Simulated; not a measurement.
## CoS (P6_3/mmc)

All numbers below come from DFT PBE, scalar-relativistic, plane waves, PAW.

Cutoff 420 eV; k points 15×15×8 on the computed 4-atom cell (Γ-centred); Gaussian smearing, width 0.10 eV; no spin polarisation.

The structure is relaxed at this level of theory with its symmetry kept. Whether it is the stable form of this composition wasn't checked.

Space group P6_3/mmc (No. 194). a = 3.347 Å, b = 3.347 Å, c = 5.134 Å, α = 90.00°, β = 90.00°, γ = 120.00°
| atom | site | symmetry | x | y | z |
| --- | --- | --- | --- | --- | --- |
| Co | 2a | -3m. | 0.0000 | 0.0000 | 0.0000 |
| S | 2c | -6m2 | 0.3333 | 0.6667 | 0.2500 |

* Space group: P6_3/mmc (No. 194)
* Volume per atom: 12.45 Å³
* Formation energy from the elements' standard states (uncorrected): -0.278 eV/atom
* Kohn–Sham band gap: none (metal)
* Density of states at the Fermi level: 3.01 states/eV per cell
* Löwdin character within 0.5 eV of the Fermi level: Co 3d 73 %, S 3p 19 %
* Bulk modulus: 162 GPa
* Its pressure derivative: 4.9
* Bader charges (e): Co (2 in the cell) 0.60, S (2 in the cell) -0.60

Spin polarisation was left out, and a magnetic state may lie lower.

A ferromagnetic start lost its moments in a first run, so spin was left out; other magnetic orders weren't tried.

Timing: 11 of the runs behind this (inputs of 2 to 32 atoms) took 25 to 50 s of wall time each (median 26 s), on 1 to 10 threads of Intel Xeon Platinum 8259CL (Skylake/Cascade Lake), where recorded. Some hosts were shared, so the times are rough. The program was a development build.
